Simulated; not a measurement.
## TaN: the effect of functional

TaN:

```
Ta N
1.0
     0.00000    2.21132    2.21132
     2.21132    0.00000    2.21132
     2.21132    2.21132    0.00000
Ta N
1 1
Cartesian
  2.2113 2.2113 2.2113
  0.0000 0.0000 0.0000
```

The cell comes from a database or a generator and needn't be the stable form of this composition.

Alike in all runs:

| Property | Result |
| --- | --- |
| Program | unnamed code |
| Task | band structure |
| Potentials or basis | all-electron LAPW, scalar-relativistic |
| Cutoff | 355 eV (chosen from the basis error) |
| Basis error allowed | 0.001 eV/atom |
| k mesh | 10 × 10 × 10 |
| Occupations | fermi-dirac, width 0.05 eV |
| Spin | no spin polarisation |

Question: One run gave: pressure -6.1 GPa. Which functional did it use?
A. r2SCAN
B. PBEsol
C. PBE
D. LDA

Answer: A.

```tsv
functional	pressure (GPa)
PBEsol	-10.7
LDA	-17.1
r2SCAN	-6.1
PBE	-1.2
```

Cost: 4 timed runs behind this (inputs of 2 atoms) took 15 to 21 s of wall time each, on one thread of Arm Neoverse V1 or Arm Neoverse V2. Of these: LDA band structure, 15 s; r2SCAN band structure, 21 s. This isn't a like-for-like benchmark. The hosts were shared, and the program was a development build.
